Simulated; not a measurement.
# TiPt under changes of volume

One of the cells (16.261 Å³/atom); the others are scaled copies at fixed shape and fractional positions:

```
CELL_PARAMETERS angstrom
3.19200 0.00000 0.00000
0.00000 3.19200 0.00000
0.00000 0.00000 3.19200
ATOMIC_POSITIONS crystal
Pt 0.00000 0.00000 0.00000
Ti 0.50000 0.50000 0.50000
```

* Program: an electronic-structure code
* Functional: LDA
* Potentials or basis: all-electron LAPW, scalar-relativistic
* Cutoff: 254 eV (chosen from the basis error)
* Basis error allowed: 0.001 eV/atom
* k mesh: 8 × 8 × 8
* Occupations: fermi-dirac, width 0.05 eV
* Spin: no spin polarisation

```csv
volume (Å³/atom),energy over the lowest point (meV/atom),pressure (GPa)
15.286,0.00,-2.3
15.611,9.03,-6.5
15.936,25.93,-10.1
16.261,49.81,-13.3
16.587,79.89,-16.2
16.912,115.46,-18.7
17.237,?,?
```

Question: What does the run at 17.237 Å³/atom give?

Answer: Energy over the lowest point 155.89 meV/atom; pressure -21.0 GPa.

Worked out: A Birch-Murnaghan fit of order 3 (a polynomial in V^(-2/3)) to the other rows has its minimum at 15.11 Å³/atom, just outside them, with B0 = V·E''(V) = 215 GPa and B' = 4.6. It gives 155.85 meV/atom at 17.237 Å³/atom, against the run's 155.89, and -dE/dV = -21.0 GPa, against -21.0.

Energies are extrapolated to zero smearing.

Run times: 7 timed runs behind this (LDA single point; inputs of 2 atoms) took 34 to 43 s of wall time each (median 40 s), on one thread of Intel Xeon at 2.5 GHz (Skylake/Cascade Lake). Launch command: `dft run input.yaml --threads 1 --pin off --max-ram 3072MiB --backend cpu --events-out ev --progress --plain --runs-dir out`. The hosts were shared, and the program was a development build.
